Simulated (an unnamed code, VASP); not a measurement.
# Two plane-wave programs on InAs

```xyz
4
Lattice="4.3114 0.0000 0.0000 -2.1557 3.7338 0.0000 0.0000 0.0000 7.0888" Properties=species:S:1:pos:R:3 pbc="T T T"
In    0.0000    2.4892    0.0042
In    2.1557    1.2446    3.5486
As    0.0000    2.4892    2.6577
As    2.1557    1.2446    6.2021
```

Measurements of this composition are mostly on another form, of space group No. 216.

Alike in both runs: task single point; functional PBE; k mesh 7 × 7 × 4; occupations gaussian, width 0.027 eV; no spin polarisation.

|  | VASP | unnamed code |
| --- | --- | --- |
| version | VASP 6.6.1 | unnamed code |
| potentials or method | VASP PAW PBE potentials, release 64 (In_d, As) | unnamed-code PAW |
| plane-wave cutoff (eV) | 520 | 420 |
| valence electrons in the cell | 36 | 56 |

|  | VASP | unnamed code | unnamed code less VASP |
| --- | --- | --- | --- |
| gap on the k mesh at the Fermi level (eV) | none | none | - |
| pressure (GPa) | 2.0 | 2.0 | -0.06 |
| rms of the force components (eV/Å) | 0.006 | 0.006 | 0.0000 |

Atom by atom the forces differ by 0.000 eV/Å (rms over components). A gap of «none» marks a metal or a gap that the smearing closes. With one functional, cell and mesh, what is left measures potentials, basis and numerics. The two sets of potentials don't hold the same shells in valence.

Caveats: this crystal is a semiconductor, whose small gap the functional closes, so the metal is an error of the method.

Time and hardware:

|  | VASP | unnamed code |
| --- | --- | --- |
| wall time | not given | 7.2 s |
| run on | 1 core | 2 threads |
| processor | Intel Xeon Platinum 8488C (Sapphire Rapids) | Arm Neoverse V1 |
| launch command | `mpirun -np 1 vasp_std > vasp.out` | `dft run input.yaml --threads 2 --pin off --max-ram 5632MiB --backend cpu --events-out ev --progress --plain --runs-dir out` |

Each time is that of a single run on a shared host, so it is rough. A time includes anything else that the run computed. The unnamed code was a development build.
